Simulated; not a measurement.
Structure relaxation of CoCl₂

Level of theory: DFT r2SCAN, scalar-relativistic, plane waves, PAW. Cutoff 500 eV, Γ-centred k mesh, Gaussian smearing, collinear spin, first started from parallel moments.

A relaxed cell is given with its space group left out.

```xyz
3
Lattice="3.5487 0.0000 0.0000 -1.7744 3.0733 0.0000 0.0000 0.0000 5.9785" Properties=species:S:1:pos:R:3 pbc="T T T"
Co    0.0000    0.0000    0.0000
Cl    1.7744    1.0244    4.6585
Cl    0.0000    2.0489    1.3201
```

Energies over the elements count from the elements' standard structures at the same level (Cl₂ as a molecule), with no empirical corrections.

Q: What space group does it have?

A: P-3m1 (No. 164). Conventional cell: a = 3.549 Å, c = 5.979 Å. Around Co lie 6 Cl at 2.44 Å; Cl has 3 Co at 2.44 Å.

Q: How far does it lie from the elements in energy?

A: -1.033 eV/atom.

Q: Is it a metal?

A: No, the gap on the 12×12×6 mesh is 1.54 eV.

Q: What net moment does it keep?

A: 1.00 μB per atom, with site moments up to 2.61 μB.

The final run used a 12×12×6 mesh on its 3-atom cell and 0.02 eV smearing. Weakly bound directions are ill-defined at this level, which has no dispersion term. The magnetic state reached may not be the lowest.

Cost: 2 runs of about 3.8 core-minutes in all, on Arm Neoverse V1 (shared hosts).